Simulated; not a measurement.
# TaF₃: strain and displacement

```
CELL_PARAMETERS angstrom
3.90120 0.00000 0.00000
0.00000 3.90120 0.00000
0.00000 0.00000 3.90120
ATOMIC_POSITIONS crystal
Ta 0.00000 0.00000 0.00000
F 0.50000 0.00000 0.00000
F 0.00000 0.50000 0.00000
F 0.00000 0.00000 0.50000
```

Atom numbers follow the list: Ta1, F2, F3, F4.

The cell comes from COD entry 2311073, which wasn't checked; take it as a given geometry.

Spin–orbit coupling is left out, though it moves levels of the heavy atoms by tenths of an eV or more.

Method: DFT, LDA, PAW with the program's default frozen-core files, scalar-relativistic.

The runs use a Γ-centred 7×7×7 k mesh, Fermi–Dirac smearing of 0.03 eV, cutoff 420 eV, no spin polarisation; the PAW files were made with PBE, and the program remakes their frozen cores for this functional.

The unchanged cell is at 15.59 GPa.

In a metal, stresses and small energies carry noise from the k mesh.

x, y and z are the Cartesian axes of the cell as listed; fractional coordinates follow a strain, and an engineering shear is twice the off-diagonal strain component.

Problem. One change gave: energy change -0.3 meV/atom; stress change (xx, yy, zz, yz, xz, xy) 0.00, 0.00, 0.00, -0.33, -0.33, -0.33 GPa, compression positive. Which change was it?
A. equal xy, yz and zx engineering shear strains of +1 %
B. equal xy, yz and zx engineering shear strains of +2 %
C. equal xy, yz and zx engineering shear strains of -2 %
D. equal xy, yz and zx engineering shear strains of -1 %

Solution. D. For equal xy, yz and zx engineering shear strains of -2 %: energy change -1.4 meV/atom; stress change (xx, yy, zz, yz, xz, xy) -0.02, -0.02, -0.02, -0.67, -0.67, -0.67 GPa, compression positive. For equal xy, yz and zx engineering shear strains of +1 %: energy change -0.4 meV/atom; stress change (xx, yy, zz, yz, xz, xy) 0.00, 0.00, 0.00, 0.33, 0.33, 0.33 GPa, compression positive. For equal xy, yz and zx engineering shear strains of +2 %: energy change -1.4 meV/atom; stress change (xx, yy, zz, yz, xz, xy) -0.02, -0.02, -0.02, 0.69, 0.69, 0.69 GPa, compression positive.

Run times: 5 timed runs behind this (inputs of 4 atoms) took 5.1 to 27 s of wall time each (median 5.2 s), on one thread of AMD EPYC 9R45 (Zen 5) or Arm Neoverse V1. Launch command: `dft run input.yaml --threads 1 --pin off --max-ram 4096MiB --backend cpu --events-out ev --progress --plain --runs-dir out`. The hosts were shared with other jobs. The program was a development build.
